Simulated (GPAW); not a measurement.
A run of GPAW 26.7.0 is set up as follows.

File run.py:

```python
from ase.dft.bandgap import bandgap
from ase.io import read, write
from ase.units import GPa
from gpaw import GPAW, PW

atoms = read('TaC.xyz')

calc = GPAW(mode=PW(800),
            xc='MGGA_X_R2SCAN+MGGA_C_R2SCAN',
            kpts={'size': (10, 10, 10), 'gamma': True},
            occupations={'name': 'fermi-dirac', 'width': 0.05},
            nbands=19,
            convergence={'density': 1e-05, 'energy': 1e-05},
            maxiter=150,
            txt='gpaw.txt')
atoms.calc = calc
energy = atoms.get_potential_energy()
forces = atoms.get_forces()
stress = atoms.get_stress()
calc.write('gs.gpw')
write('result.traj', atoms)
print(f'Energy: {energy:.6f} eV')
print('Forces (eV/A):')
print(forces.round(4))
print('Stress (GPa):', (stress / GPa).round(3))
print('Fermi level:', round(calc.get_fermi_level(), 4), 'eV')
print(f'Gap: {bandgap(calc)[0]:.4f} eV, direct: {bandgap(calc, direct=True)[0]:.4f} eV')

path = atoms.cell.bandpath('GXWKGLUWLK,UX', npoints=60, eps=1e-4)
bs_calc = calc.fixed_density(kpts=path, symmetry='off', nbands=28,
                             convergence={'bands': 'CBM+6.0', 'eigenstates': 1e-6}, txt='bands.txt')
bs = bs_calc.band_structure()
bs.write('bs.json')
print(f'Gap on the path: {bandgap(bs_calc)[0]:.4f} eV')
```

TaC.xyz

```xyz
2
Lattice="0.0000000000 2.2230000000 2.2230000000 2.2230000000 0.0000000000 2.2230000000 2.2230000000 2.2230000000 0.0000000000" Properties=species:S:1:pos:R:3 pbc="T T T"
Ta     0.0000000000      0.0000000000      0.0000000000
C      2.2230000000      2.2230000000      2.2230000000
```

Potentials or basis: GPAW PAW data sets (gpaw-data 1.2.1), pw.

The run is started by

```console
$ OMP_NUM_THREADS=1 python run.py
```

Task: Predict the band gap along the path.

Result: None (metal or under the smearing width).

Task: What does it give for the pressure?

Result: 4.1 GPa.

Levels at the corners of the path, in eV from the Fermi level:
| point | band 5 | band 6 | band 7 | band 8 | band 9 | band 10 | band 11 | band 12 |
| --- | --- | --- | --- | --- | --- | --- | --- | --- |
| Γ | -15.69 | -1.32 | -1.32 | -1.32 | -0.61 | -0.61 | -0.61 | 0.63 |
| X | -13.63 | -4.95 | -4.61 | -1.98 | -1.98 | 2.64 | 4.28 | 4.28 |
| W | -12.72 | -5.62 | -5.27 | -5.27 | 1.73 | 1.73 | 4.30 | 5.27 |
| K | -12.83 | -6.17 | -5.20 | -4.14 | -0.57 | 3.33 | 4.21 | 6.49 |
| Γ | -15.69 | -1.32 | -1.32 | -1.32 | -0.61 | -0.61 | -0.61 | 0.63 |
| L | -11.24 | -9.10 | -5.84 | -5.84 | 2.88 | 2.88 | 3.99 | 5.77 |
| U | -12.83 | -6.17 | -5.20 | -4.14 | -0.57 | 3.33 | 4.21 | 6.49 |
| W | -12.72 | -5.62 | -5.27 | -5.27 | 1.73 | 1.73 | 4.30 | 5.27 |
| L | -11.24 | -9.10 | -5.84 | -5.84 | 2.88 | 2.88 | 3.99 | 5.77 |
| K | -12.83 | -6.17 | -5.20 | -4.14 | -0.57 | 3.33 | 4.21 | 6.49 |
| U | -12.83 | -6.17 | -5.20 | -4.14 | -0.57 | 3.33 | 4.21 | 6.49 |
| X | -13.63 | -4.95 | -4.61 | -1.98 | -1.98 | 2.64 | 4.28 | 4.28 |

Caveat: the PAW data sets were made with another functional, which shifts forces and pressure a little; spin-orbit coupling is left out, which moves the levels of the heavy elements.

The r2SCAN band structure behind this (2 atoms in its input) needed 2 min on one thread of Arm Neoverse V1. The host was shared, so the time is rough.
